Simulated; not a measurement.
Level of theory: DFT PBE, scalar-relativistic, plane waves, PAW. All cells share a 420 eV cutoff and Γ-centred k meshes spaced at most about 0.3 Å⁻¹ (2π included). No spin polarisation in the final relaxations.

These are static total energies at zero pressure.

Two relaxed structures of SnF2:

1.

Space group P4/mmm (No. 123). a = 4.374 Å, b = 4.374 Å, c = 2.965 Å, α = 90.00°, β = 90.00°, γ = 90.00°
```csv
atom,site,symmetry,x,y,z
Sn,1a,4/mmm,0.0000,0.0000,0.0000
F,2f,mmm.,0.5000,0.0000,0.0000
```

2.

Space group R-3m:H (No. 166). a = 4.216 Å, b = 4.216 Å, c = 21.784 Å, α = 90.00°, β = 90.00°, γ = 120.00°
```
atom  site  symmetry       x       y       z
  Sn    6c        3m  0.0000  0.0000  0.9069
   F    6c        3m  0.6667  0.3333  0.7456
   F    6c        3m  0.0000  0.0000  0.8065
```

Question: Which form is favoured at zero pressure, and by what margin per atom?

Answer: Cell 2 is lower, by 95 meV/atom. Cell 1 has space group P4/mmm (No. 123), 18.9 Å³/atom and a gap of 0.08 eV on its mesh; cell 2 has space group R-3m (No. 166), 18.6 Å³/atom and a gap of 3.40 eV. Counting F atoms around Sn (those within 1.25 times the shortest such distance or 1.15 times the sum of covalent radii; a plus sign parts nearer from farther groups), cell 1 has Sn 4 and cell 2 has Sn 1+6. Both come from invented guesses. A third cell relaxed alike, in P2_12_12_1 (a cell as deposited in COD), lies 82 meV/atom below the lower of the two.

No dispersion correction is applied, so the spacing and binding between layers, chains or molecules are poorly described (R-3m), and this can change margins and order among such cells. Kohn–Sham gaps at this level usually fall short of measured ones. Cells relaxed within their symmetry can be saddle points.

Run times: 3 of the runs behind this (PBE cell relaxation; inputs of 3 to 12 atoms) needed 13 s to 4.2 min of wall time each, on one thread of Intel Xeon 6975P-C (Granite Rapids). Launch command: `dft run input.yaml --threads 1 --pin off --max-ram 2560MiB --backend cpu --events-out ev --progress --plain --runs-dir out`. The hosts were shared with other jobs. The program was a development build.
